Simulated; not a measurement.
# Carriers in Rb2Te (Fm-3m)

```
CELL_PARAMETERS angstrom
0.00000 4.21291 4.21291
4.21291 0.00000 4.21291
4.21291 4.21291 0.00000
ATOMIC_POSITIONS crystal
Rb 0.25000 0.25000 0.25000
Rb 0.75000 0.75000 0.75000
Te 0.00000 0.00000 0.00000
```

The conventional cell has a = 8.426 Å, b = 8.426 Å, c = 8.426 Å, α = 90.00°, β = 90.00°, γ = 90.00°. Rb (atom 1) has 4 Te at 3.65 Å as nearest neighbours. Te (atom 3) has 8 Rb at 3.65 Å as nearest neighbours.

Unless marked otherwise, the numbers come from PBEsol, all-electron LAPW, scalar-relativistic. k mesh 6×6×6, fixed occupations, basis error target 1 meV/atom. The cell was relaxed by PAW under this functional, which moved its volume by -5 % from the database entry's. The structure is one entry of a database and needn't be the stable phase.

Extrema are searched on a 8×8×8 mesh and refined by Newton steps; masses come from band slopes 0.005 Å⁻¹ away, 1/m* = (1/ħ²) d²E/dk², negative for holes (the finite step makes the lightest masses up to about 3 % heavy). k is in units of the reciprocal vectors.

Problem. Where are the band edges, and is the gap direct?

Solution. The valence maximum lies at X (0.000, -0.500, -0.500) and the conduction minimum at Gamma (0.000, 0.000, 0.000), so the Kohn-Sham gap of 1.904 eV is indirect; the least direct gap on the mesh is 2.150 eV.

Problem. What are the electron masses at the edge?

Solution. The principal masses are 0.292, 0.292, 0.292 mₑ. One valley has a density-of-states mass (m₁m₂m₃)^(1/3) = 0.292; the direction-averaged conductivity mass 3/Σ(1/mᵢ) is 0.292 mₑ.

Problem. Several bands lie at or near the hole edge, or its surface isn't an ellipsoid. What are the masses by direction?

Solution. 

```tsv
direction	branch from the edge	its level at the point (eV from the edge)	m*/mₑ
100	1	0.000	-3.68
100	2	0.000	-3.68
100	3	-0.824	3.55
010	1	0.000	-22.7
010	2	0.000	-0.923
010	3	-0.824	1.14
001	1	0.000	-22.7
001	2	0.000	-0.923
001	3	-0.824	1.14
110	1	0.000	-6.33
110	2	0.000	-1.48
110	3	-0.824	1.72
011	1	0.000	-10.3
011	2	0.000	-0.97
011	3	-0.824	1.14
111	1	0.000	-6.46
111	2	0.000	-1.29
111	3	-0.824	1.47
11-2	1	0.000	-9.13
11-2	2	0.000	-1.09
11-2	3	-0.824	1.28
```

Problem. Along the Cartesian direction 111 the conduction slope is 0.1302 eV·Å one step out. What is it four steps out, and what does that say?

Solution. 0.5193 eV·Å, 3.987 times the first; a parabola would give 4, so the band is nearly parabolic here.

Problem. What electronic dielectric constant and refractive index follow from the same bands (independent particles)?

Solution. ε∞ = (4.11, 4.11, 4.11), so n ≈ √ε∞ = 2.03 (mean over directions) well under the gap and the normal reflectivity is ((n − 1)/(n + 1))² = 0.115. Local fields, left out here, lower ε∞ by several per cent.

Problem. What gap does PAW give in the same cell?

Solution. 1.904 eV, 0 meV from the LAPW value.

Problem. Cells strained by ±0.5 % (all lengths, zz alone, equal engineering shears γ in yz, zx, xy; ions relaxed) give deformation potentials. How do the edge levels move, in eV per unit strain against the centre of the top valence set?

Solution. 

| point | k | side | bands | level (eV) | d/dlnV | d/dε_zz | d/dγ | split/ε_zz | split/γ |
| --- | --- | --- | --- | --- | --- | --- | --- | --- | --- |
| Gamma | 0.00 0.00 0.00 | valence | 3 | -0.246 | 1.05 | 1.42 | 0.00* | 0.94 | 2.43 |
| Gamma | 0.00 0.00 0.00 | conduction | 1 | 1.904 | -1.53 | -1.16 | 0.00* | – | – |
| X | 0.00 -0.50 -0.50 | valence | 2 | 0.000 | 0.00 | 0.00 | 0.00* | 0.67 | 1.47 |
| X | 0.00 -0.50 -0.50 | conduction | 1 | 2.953 | 0.34 | 1.32 | 0.00* | – | – |
| X | -0.50 -0.50 0.00 | valence | 2 | 0.000 | 0.00 | 1.13 | 0.00* | 0.00 | 1.47 |
| X | -0.50 -0.50 0.00 | conduction | 1 | 2.953 | 0.34 | -0.50 | 0.00* | – | – |
| L | -0.50 0.00 0.00 | valence | 2 | -0.099 | 0.50 | 0.88 | -0.30 | 1.32 | 1.13 |
| L | -0.50 0.00 0.00 | conduction | 1 | 3.856 | -3.02 | -2.64 | 0.05 | – | – |
| L | -0.50 -0.50 -0.50 | valence | 2 | -0.099 | 0.50 | 0.88 | 0.90 | 1.32 | 0.00 |
| L | -0.50 -0.50 -0.50 | conduction | 1 | 3.856 | -3.02 | -2.64 | -0.14 | – | – |

Sets with another level within 0.15 eV are left out, since it mixes in under strain; the reference set stays in any case. Entries marked * vanish by symmetry to first order; what they show is the residue of the finite step. These cells use a basis error target of 0.5 meV/atom.

Keep in mind: no spin-orbit coupling on heavy atoms; semilocal gaps are low, and what follows the gap (onsets, screening, light masses) shifts with it; without spin-orbit coupling, bands that meet at the valence top are not the light and heavy holes of experiment; the frozen-core PAW files of the compared runs were fitted under PBE, their cores solved anew for this functional.

Time and hardware: 10 timed runs behind this (inputs of 3 atoms) took 6.9 s to 1.7 min of wall time each (median 17 s), on 2 threads of Arm Neoverse N1. For example: PBEsol band structure, 1.7 min. Launch command: `dft run input.yaml --threads 2 --pin off --max-ram 6144MiB --backend cpu --events-out ev --progress --plain --runs-dir out`. The hosts were shared, so the times are rough. The program was a development build.
